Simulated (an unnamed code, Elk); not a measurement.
# MnSe: Kohn–Sham core eigenvalues

```yaml
crystal:
  lattice:
    - [0.00000, 2.91000, 2.91000]
    - [2.91000, 0.00000, 2.91000]
    - [2.91000, 2.91000, 0.00000]
  atoms:
    - { symbol: Mn, position: [0.00000, 0.00000, 0.00000] }
    - { symbol: Se, position: [0.75000, 0.75000, 0.75000] }
```

Atom numbers follow the list: Mn1, Se2.

The cell is COD entry 1010117, as deposited and not checked against the literature; nothing was relaxed. It is an old determination, and later ones may differ.

Runs of this kind can end on a higher state of the open shell or of the magnetic order, so this needn't be the ground state of the method.

These are results of DFT, PBE, all-electron APW+lo, Dirac cores, scalar-relativistic bands in Elk 11.2.3 with local patches, not measurements.

The runs use a Γ-centred 10×10×10 k mesh, Fermi–Dirac smearing of 0.0272 eV, R·Kmax = 8 on the mean sphere radius, lmax = 10, spin-polarised from start moments Mn1 up, ending with a cell moment of 4.91 μB; the unnamed code's LAPW agrees with Elk's plain run of this crystal in finding no gap and within 0.2 μB a magnetic atom in the moment (where the two part, Elk's levels and gaps are left out).

Levels are Kohn–Sham eigenvalues in eV below the Fermi level. Cores are solved by the Dirac equation on point nuclei, without Breit or QED terms; the bands are scalar-relativistic. These are initial-state values: measured binding energies are usually larger (except deep s levels of the heaviest atoms), while splittings and shifts carry over better.

Mn1 (sphere radius 2.19 bohr, 23.16 e inside): 1s 6422.4, 2s 737.58, 2p1/2 630.83, 2p3/2 620.40
Se2 (sphere radius 2.19 bohr, 31.95 e inside): 1s 12495.6, 2s 1601.04, 2p1/2 1435.70, 2p3/2 1393.94, 3s 208.01, 3p1/2 151.47, 3p3/2 145.60

(1) What are the spin–orbit splittings of the core shells of Mn1?

Results:

(1) 2p 10.4 eV.

Wall-clock times with 2 atoms in the input: unnamed code, 86 s on one thread (processor not recorded). Each time covers all that its run computed. Some hosts were shared with other jobs. The unnamed code was a development build.
